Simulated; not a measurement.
Runs of the program on Ga. Symmetry: P2_1/m, No. 11, monoclinic system. Conventional cell: a = 2.778 Å, b = 3.282 Å, c = 4.210 Å, α = 90.00°, β = 108.61°, γ = 90.00°. Ga (site symmetry m) has 8 Ga at 2.71 to 2.84 Å as nearest neighbours. This isn't the form of Ga at room conditions, which is orthorhombic.

| task | level | cutoff (eV) | basis error allowed | pressure (GPa) | V0 of scaled cells (Å³/atom) | B0 (GPa) | largest force (eV/Å) |
| --- | --- | --- | --- | --- | --- | --- | --- |
| band structure | LDA | 251 | 0.001 eV/atom | -2.7 | - | - | 0.07 |
| equation of state | r2SCAN | - | 0.001 eV/atom | - | (b) | 61 | - |
| equation of state | LDA | - | 0.001 eV/atom | - | 17.36 | 65 | - |
| band structure | r2SCAN | 251 | 0.001 eV/atom | -0.1 | - | - | 0.05 |
| equation of state | PBEsol | - | 0.0005 eV/atom | - | 18.00 | 60 | - |
| equation of state | PBEsol | - | 0.001 eV/atom | - | 17.99 | 60 | - |
| single point | PBEsol | 251 | 0.001 eV/atom | (a) | - | - | 0.07 |

Alike in all rows: potentials or basis all-electron LAPW, scalar-relativistic; no spin polarisation; cell as given; k mesh 10 × 8 × 7; smearing fermi-dirac 0.05 eV.

Problem. Estimate the missing entries.

Solution. (a) -0.6; (b) 18.16.

Caveats: the cell was scaled at fixed shape and fractional positions, which overstates the stiffness of a crystal with free parameters, most of all of layers and chains (some runs).

Not every run made on this cell is shown here.

Wall time of the runs with 2 atoms in the input: LDA band structure, 19 s; r2SCAN band structure, 23 s; PBEsol single point, 31 s; LDA equation of state, 2.8 min; r2SCAN equation of state, 3.3 min; PBEsol equation of state (2 runs), 2.8 to 4.3 min each. They ran on one thread of various AMD EPYC, Arm Neoverse and Intel Xeon processors. The times give a sense of scale, and aren't a controlled comparison. The hosts were shared with other jobs. The program was a development build.
